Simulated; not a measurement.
# ZrO2 (Fm-3m): a series of runs

The runs below take ZrO2 through single point, equation of state, with PBE.

Program: an electronic-structure code. These are calculated values, not measurements. Logs are shortened: lines on timing, memory, paths and dates and some standing lists are left out, and cuts for length are marked.

## 1. Starting point

Symmetry: Fm-3m, No. 225, cubic system. Conventional cell: a = 5.090 Å, b = 5.090 Å, c = 5.090 Å, α = 90.00°, β = 90.00°, γ = 90.00°. Zr (site symmetry m-3m) is surrounded by 8 O at 2.20 Å. O (site symmetry -43m) is surrounded by 4 Zr at 2.20 Å.

Measurements of this composition are mostly on another form, of space group No. 14.

## 2. Single point, PBE, 10.33 Å³/atom (volume scaled by 0.94)

The input, input.yaml:

```yaml
crystal:
  lattice:
    - [0.0, 2.4931178683, 2.4931178683]
    - [2.4931178683, 0.0, 2.4931178683]
    - [2.4931178683, 2.4931178683, 0.0]
  atoms:
    - { symbol: Zr, position: [0.0, 0.0, 0.0] }
    - { symbol: O, position: [0.75, 0.75, 0.75] }
    - { symbol: O, position: [0.25, 0.25, 0.25] }
hamiltonian:
  xc: pbe
  pseudopotentials: { kind: paw }
kpoints:
  mp_grid: { grid: [9, 9, 9] }
scf:
  occupations: { method: fermi_dirac, width: 0.05 }
output:
  forces: true
  stress: true
  eigenvalues: true
```

Potentials or basis: built-in PAW.

Launch:

```
> dft run input.yaml --threads 2 --pin off --max-ram 5632MiB --backend cpu --events-out ev --progress --plain --runs-dir out
```

What it wrote:

```text
Warning: RAYON_NUM_THREADS=2 ignored (pool sized by the plan → 2); use --threads N
Engine: dft, x86_64-unknown-linux-gnu
Pseudopotentials: kind: paw
Pseudopotential: Zr, paw, valence charge 12, recommended cutoff 420 eV (normal), Zr.paw
Pseudopotential: O, paw, valence charge 6, recommended cutoff 420 eV (normal), O.paw
Functional definition: PBE
  parameter kappa = 0.804
  parameter beta = 0.06672455060314922
  exchange = pbe_x(kappa = kappa, mu = beta*pi^2/3)
  correlation = pbe_c(beta = beta)
Crystal: 3 atoms, lattice volume = 30.993 Å³
Basis set: ecut = 420 eV, 609 PW (Γ), exchange–correlation on 48×48×48 points (8 copies of the dense FFT grid, shifted against one another)
Bands: 16, of which v1, the nominal top of the filled ones, is band 12 counted from 1 (11 counted from 0)
Symmetry: 48 space group operations
Space group: Fm-3m (ITA 225), of the structure as read, at distance tolerance 3.1e-5 Å
k-points: 35 of 729
Non-local potential: Zr, projectors of the file, l = 0: 3, l = 1: 2, l = 2: 2, l = 3: 2
Non-local potential: O, projectors of the file, l = 0: 2, l = 1: 2, l = 2: 1
PAW form: soft (Blöchl's): semilocal exchange-correlation on the pseudo side does not see the compensation charge
PAW one-centre angular grid: Zr, 590 points (default); XC on 64 Gauss nodes
PAW one-centre angular grid: O, 110 points (default); XC on 64 Gauss nodes
Initial density: superposition of atomic densities (neutral atoms: chi_scale 0, normalization atom), corrected by the library's trained network
Initial wavefunctions: pseudopotential atomic-orbital guess
Functional: x = pbe(κ = 0.804, μ = 0.2195149727645171), c = pbe(β = 0.06672455060314922)
SCF iter   1: F=—  HF=-5323.665181 eV  |F-HF|=—  |Δ(HF+E_count)|=         —  Δρ=2.29e-3  dr2=8.98e-4  ethr=1.77e-3  ⟨swp⟩=5.6  Hψ=2676  notcnv=0
preconditioner: auto → none  [insulator: Δε(μ)=3.611 eV  Ē_g=17.725 eV  σ=0.050 eV  W_gap=1.00  n_scr=14 (ndim 8)  ℏωp=31.3 eV  f_vac=0.018  D(μ)=0.00/eV (n_scr^D=0)  ε∞_Penn≈4.1]
SCF iter   2: F=—  HF=-5323.665157 eV  |F-HF|=—  |Δ(HF+E_count)|=   2.38e-5  Δρ=1.43e-3  dr2=3.95e-4  ethr=3.74e-6  ⟨swp⟩=2.0  Hψ=1269  notcnv=0
SCF iter   3: F=—  HF=-5323.665126 eV  |F-HF|=—  |Δ(HF+E_count)|=   3.18e-5  Δρ=6.62e-4  dr2=2.36e-5  ethr=1.64e-6  ⟨swp⟩=2.0  Hψ=779  notcnv=0
SCF iter   4: F=—  HF=-5323.665142 eV  |F-HF|=—  |Δ(HF+E_count)|=   1.62e-5  Δρ=1.54e-4  dr2=1.39e-6  ethr=9.85e-8  ⟨swp⟩=2.0  Hψ=944  notcnv=0
iter 5 did not close the SCF: its close was put off for the readings that it lacked (scf_convergence_deferred on its scf_iter line)
SCF iter   5: F=-5323.665147 eV  HF=-5323.665147 eV  |F-HF|=5.98e-8  |Δ(HF+E_count)|=   5.56e-6  Δρ=1.84e-5  dr2=3.23e-8  ethr=5.79e-9  ⟨swp⟩=2.0  Hψ=980  notcnv=0
SCF iter   6: F=-5323.665147 eV  HF=-5323.665147 eV  |F-HF|=5.42e-10  |Δ(HF+E_count)|=   7.03e-8  Δρ=2.96e-6  dr2=1.59e-9  ethr=1.34e-10  ⟨swp⟩=2.2  Hψ=2057  notcnv=0
SCF 1 converged in 6 iterations: F = -5323.665147 eV  dr2 = 1.59e-9
SCF converged after 6 iterations
Free energy (F): -5323.665147 eV
Harris-Foulkes:  -5323.665147 eV  (|F-HF|=5.42e-10)
Internal energy: -5323.665147 eV  (E = F + TS)
E sigma→0 (E₀):  -5323.665147 eV
Fermi energy:    14.965163 eV
--- Per-component energies (eV) ---
  E_band       = -36.398536
  E_kinetic    = 694.041995
  E_local      = -1092.417768  (includes V_loc(G=0)·N_el)
  E_nonlocal   = 171.385200
  E_hartree    = 363.179535
  E_xc         = -313.661032
  E_vxc        = -385.156946  (∫ρ·V_xc dr)
  E_paw        = -3269.439811  (= ΣΔE_a)
  E_vpaw       = -150.613711  (= ΣTr[D̂ρ^β])
  E_aug_tail   = 0.004985  (compensation charges beyond the density's cutoff)
  E_ewald      = -1876.758251
  E_smearing   = -0.000000  (= −TS)
  E_closure    = 0.000000  (closes the sum)
  Σ components = -5323.665147   (vs F -5323.665147, Δ=0.00e0)
--- Forces (eV/Å), atoms counted from 1 ---
  atom   1  Zr    -0.00000000     0.00000000     0.00000000
  atom   2  O      0.00000000     0.00000000    -0.00000000
  atom   3  O     -0.00000000     0.00000000    -0.00000000
  max |Σ_I F_I| component: 4.05e-18 eV/Å
--- Stress (GPa, compression-positive) ---
       21.399413      -0.000000       0.000000
       -0.000000      21.399413       0.000000
       -0.000000       0.000000      21.399413
  P = ⅓ Tr σ = 21.3994 GPa (213.994 kbar)
--- Band table (eV; the first three rows and the last of 35) ---
  k-point 0: bands = ["-34.6043", "-12.4305", "-12.4305", "-12.4305", "-5.3094", "-2.5204", "7.5866", "7.5866", "7.5866", "12.6320", "12.6320", "12.6320", "16.7144", "16.7144", "20.2323", "23.3197"]
  k-point 1: bands = ["-34.5967", "-12.5526", "-12.4413", "-12.4413", "-5.0994", "-2.6666", "7.7165", "7.7165", "7.9631", "12.3327", "12.3866", "12.3866", "16.9789", "16.9789", "20.6196", "22.8310"]
  k-point 2: bands = ["-34.5774", "-12.8385", "-12.4685", "-12.4685", "-4.6282", "-2.9447", "8.0488", "8.0488", "8.8859", "11.6880", "11.9206", "11.9206", "17.4241", "17.4241", "20.6406", "22.6809"]
  k-point 34: bands = ["-34.5187", "-13.1188", "-12.9743", "-12.6500", "-3.4143", "-3.2694", "8.0641", "8.5217", "10.4067", "10.8482", "11.8600", "12.8144", "17.8296", "18.0692", "20.0191", "20.2127"]
```

Run time: 0.85 s. Hardware: 2 threads of Intel Xeon Platinum 8175M at 2.50GHz (Skylake/Cascade Lake), shared host; peak memory 0.36 GiB.

What came out:

- Free energy: -5323.6651 eV
- Pressure: 21.4 GPa
- Band gap on the k mesh: 3.58 eV, indirect (least direct gap 4.08 eV)

Caveat: odd divisions of the mesh miss points on the zone boundary, where band edges often lie, so the gap on the mesh can be too wide; the pressure holds a Pulay correction of +0.8 GPa for the finite cutoff.

## 3. Single point, PBE, 10.55 Å³/atom (volume scaled by 0.96)

Edit input.yaml of step 2 so:

```diff
@@ -2,5 +2,5 @@
   lattice:
-    - [0.0, 2.4931178683, 2.4931178683]
-    - [2.4931178683, 0.0, 2.4931178683]
-    - [2.4931178683, 2.4931178683, 0.0]
+    - [0.0, 2.5106756148, 2.5106756148]
+    - [2.5106756148, 0.0, 2.5106756148]
+    - [2.5106756148, 2.5106756148, 0.0]
   atoms:
@@ -20 +20,5 @@
   eigenvalues: true
+  write_density: true
+  write_potential: true
+  elf: true
+  volumetric_format: npy
```

Potentials or basis: built-in PAW.

Launch:

```
> dft run input.yaml --threads 2 --pin off --max-ram 5632MiB --backend cpu --events-out ev --progress --plain --runs-dir out
```

Wall time 1.1 s (2 threads of Intel Xeon Platinum 8175M at 2.50GHz (Skylake/Cascade Lake), shared host); peak memory 0.37 GiB.

The run converged. Its results:

| Quantity | Value |
| --- | --- |
| Free energy | -5323.7398 eV |
| Pressure | 14.9 GPa |
| Band gap on the k mesh | 3.52 eV, indirect (least direct gap 4.02 eV) |

Caveat: odd divisions of the mesh miss points on the zone boundary, where band edges often lie, so the gap on the mesh can be too wide; the pressure holds a Pulay correction of +0.7 GPa for the finite cutoff.

## 4. Single point, PBE, 10.77 Å³/atom (volume scaled by 0.98)

Edit input.yaml of step 3 so:

```diff
@@ -2,5 +2,5 @@
   lattice:
-    - [0.0, 2.5106756148, 2.5106756148]
-    - [2.5106756148, 0.0, 2.5106756148]
-    - [2.5106756148, 2.5106756148, 0.0]
+    - [0.0, 2.5279911663, 2.5279911663]
+    - [2.5279911663, 0.0, 2.5279911663]
+    - [2.5279911663, 2.5279911663, 0.0]
   atoms:
```

Launch:

```
> dft run input.yaml --threads 2 --pin off --max-ram 5632MiB --backend cpu --events-out ev --progress --plain --runs-dir out
```

It took 1.1 s on 2 threads of Intel Xeon Platinum 8175M at 2.50GHz (Skylake/Cascade Lake), shared host; peak memory 0.36 GiB.

The run converged. Its results:

| Item | Value |
| --- | --- |
| Free energy | -5323.7887 eV |
| Pressure | 9.0 GPa |
| Band gap on the k mesh | 3.47 eV, indirect (least direct gap 3.95 eV) |

Caveat: odd divisions of the mesh miss points on the zone boundary, where band edges often lie, so the gap on the mesh can be too wide; the pressure holds a Pulay correction of +0.7 GPa for the finite cutoff.

## 5. Single point, PBE, 10.99 Å³/atom

The input, input.yaml:

```yaml
crystal:
  lattice:
    - [0.0, 2.5450727058, 2.5450727058]
    - [2.5450727058, 0.0, 2.5450727058]
    - [2.5450727058, 2.5450727058, 0.0]
  atoms:
    - { symbol: Zr, position: [0.0, 0.0, 0.0] }
    - { symbol: O, position: [0.75, 0.75, 0.75] }
    - { symbol: O, position: [0.25, 0.25, 0.25] }
hamiltonian:
  xc: pbe
  pseudopotentials: { kind: paw }
kpoints:
  mp_grid: { grid: [9, 9, 9] }
scf:
  occupations: { method: fermi_dirac, width: 0.05 }
output:
  forces: true
  stress: true
  eigenvalues: true
```

Launch:

```
> dft run input.yaml --threads 2 --pin off --max-ram 5632MiB --backend cpu --events-out ev --progress --plain --runs-dir out
```

It took 0.91 s on 2 threads of Intel Xeon Platinum 8175M at 2.50GHz (Skylake/Cascade Lake), shared host; peak memory 0.36 GiB.

It converged, with:

* Free energy: -5323.8146 eV
* Pressure: 3.7 GPa
* Band gap on the k mesh: 3.41 eV, indirect (least direct gap 3.89 eV)

Caveat: odd divisions of the mesh miss points on the zone boundary, where band edges often lie, so the gap on the mesh can be too wide; the pressure holds a Pulay correction of +0.7 GPa for the finite cutoff.

## 6. Single point, PBE, 11.21 Å³/atom (volume scaled by 1.02)

Edit input.yaml of step 5 so:

```diff
@@ -2,5 +2,5 @@
   lattice:
-    - [0.0, 2.5450727058, 2.5450727058]
-    - [2.5450727058, 0.0, 2.5450727058]
-    - [2.5450727058, 2.5450727058, 0.0]
+    - [0.0, 2.5619279831, 2.5619279831]
+    - [2.5619279831, 0.0, 2.5619279831]
+    - [2.5619279831, 2.5619279831, 0.0]
   atoms:
```

Potentials or basis: built-in PAW.

Launch:

```
> dft run input.yaml --threads 2 --pin off --max-ram 5632MiB --backend cpu --events-out ev --progress --plain --runs-dir out
```

Wall time 0.86 s (2 threads of Intel Xeon Platinum 8175M at 2.50GHz (Skylake/Cascade Lake), shared host); peak memory 0.33 GiB.

Results (log left out):

| Quantity | Value |
| --- | --- |
| Free energy | -5323.8197 eV |
| Pressure | -1.1 GPa |
| Band gap on the k mesh | 3.35 eV, indirect (least direct gap 3.83 eV) |

Caveat: odd divisions of the mesh miss points on the zone boundary, where band edges often lie, so the gap on the mesh can be too wide; the pressure holds a Pulay correction of +0.7 GPa for the finite cutoff.

## 7. Single point, PBE, 11.43 Å³/atom (volume scaled by 1.04)

Edit input.yaml of step 6 so:

```diff
@@ -2,5 +2,5 @@
   lattice:
-    - [0.0, 2.5619279831, 2.5619279831]
-    - [2.5619279831, 0.0, 2.5619279831]
-    - [2.5619279831, 2.5619279831, 0.0]
+    - [0.0, 2.5785643453, 2.5785643453]
+    - [2.5785643453, 0.0, 2.5785643453]
+    - [2.5785643453, 2.5785643453, 0.0]
   atoms:
```

Launch:

```
> dft run input.yaml --threads 2 --pin off --max-ram 5632MiB --backend cpu --events-out ev --progress --plain --runs-dir out
```

Wall time 0.88 s (2 threads of Intel Xeon Platinum 8175M at 2.50GHz (Skylake/Cascade Lake), shared host); peak memory 0.37 GiB.

It converged, with:

```yaml
Free_energy: -5323.8061 eV
Pressure: -5.4 GPa
Band_gap_on_the_k_mesh: 3.30 eV, indirect (least direct gap 3.77 eV)
```

Caveat: odd divisions of the mesh miss points on the zone boundary, where band edges often lie, so the gap on the mesh can be too wide; the pressure holds a Pulay correction of +0.7 GPa for the finite cutoff.

## 8. Single point, PBE, 11.65 Å³/atom (volume scaled by 1.06)

Edit input.yaml of step 7 so:

```diff
@@ -2,5 +2,5 @@
   lattice:
-    - [0.0, 2.5785643453, 2.5785643453]
-    - [2.5785643453, 0.0, 2.5785643453]
-    - [2.5785643453, 2.5785643453, 0.0]
+    - [0.0, 2.5949887648, 2.5949887648]
+    - [2.5949887648, 0.0, 2.5949887648]
+    - [2.5949887648, 2.5949887648, 0.0]
   atoms:
```

Launch:

```
> dft run input.yaml --threads 2 --pin off --max-ram 5632MiB --backend cpu --events-out ev --progress --plain --runs-dir out
```

It took 0.91 s on 2 threads of Intel Xeon Platinum 8175M at 2.50GHz (Skylake/Cascade Lake), shared host; peak memory 0.37 GiB.

It converged, with:

```yaml
Free_energy: -5323.7758 eV
Pressure: -9.3 GPa
Band_gap_on_the_k_mesh: 3.24 eV, indirect (least direct gap 3.71 eV)
```

Caveat: odd divisions of the mesh miss points on the zone boundary, where band edges often lie, so the gap on the mesh can be too wide; the pressure holds a Pulay correction of +0.6 GPa for the finite cutoff.

## 9. Equation of state, PBE

Potentials or basis: built-in PAW.

No new run: the results of the series are fitted here.

What came out:

```yaml
Equilibrium_volume: 11.16 Å³/atom
Bulk_modulus: 236 GPa
Pressure_derivative_of_the_bulk_modulus: 4.4
```

Energy against volume, from the lowest point:
| volume (Å³/atom) | energy (meV/atom) |
| --- | --- |
| 10.331 | 51.52 |
| 10.551 | 26.63 |
| 10.770 | 10.35 |
| 10.990 | 1.71 |
| 11.210 | 0.00 |
| 11.430 | 4.54 |
| 11.650 | 14.64 |
